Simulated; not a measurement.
## TePb (Fm-3m): r²SCAN against PBEsol

```
Te Pb
1.0
     0.00000    3.26791    3.26791
     3.26791    0.00000    3.26791
     3.26791    3.26791    0.00000
Te Pb
1 1
Direct
  0.50000 0.50000 0.50000
  0.00000 0.00000 0.00000
```

This cell (34.90 Å³ an atom) was relaxed by PAW under r²SCAN, and each functional gets its own cell relaxed so. Quantity: Kohn-Sham band edges (generalised Kohn-Sham for r²SCAN; the gap between refined extrema, the direct gap on the fine mesh).

Runs: (1) r²SCAN, all-electron LAPW, scalar-relativistic; k mesh 6×6×6, fixed occupations, basis error target 1 meV/atom. (2) PBEsol, all-electron LAPW, scalar-relativistic; k mesh 6×6×6, fixed occupations, basis error target 1 meV/atom.

Under r²SCAN: gap = 1.09 eV, least direct gap = 1.09 eV, electron conductivity mass = 0.150 mₑ, ε∞ without local fields (PAW) = 22.15.

Q: Which way does PBEsol move the volume, and by how much?

A: a = 6.443 Å, 33.43 Å³ an atom: 4.2 % smaller.

Q: What does PBEsol give for these quantities?

A: 

```json
{"quantity": "gap", "r²SCAN": "1.09 eV", "PBEsol": "0.64 eV", "change": "-41 %"}
{"quantity": "least direct gap", "r²SCAN": "1.09 eV", "PBEsol": "0.64 eV", "change": "-41 %"}
{"quantity": "electron conductivity mass", "r²SCAN": "0.150 mₑ", "PBEsol": "0.123 mₑ", "change": "-18 %"}
{"quantity": "ε∞ without local fields (PAW)", "r²SCAN": "22.15", "PBEsol": "31.68", "change": "+43 %"}
```

Keep in mind: no spin-orbit coupling on heavy atoms; two errors of opposite sign act on the gap: semilocal levels put it low, and leaving out spin-orbit coupling puts it high by tenths of an eV.

Run times: 6 timed runs behind this (inputs of 2 atoms) needed 12 s to 2.1 min of wall time each (median 72 s), on one thread of Arm Neoverse V1. For example: PBEsol band structure (2 runs), 54 to 89 s each; r2SCAN band structure (2 runs), 1.9 to 2.1 min each. Launch command: `dft run input.yaml --threads 1 --pin off --max-ram 3072MiB --backend cpu --events-out ev --progress --plain --runs-dir out`. Each time covers all that its run computed. The hosts were shared with other jobs. The program was a development build.
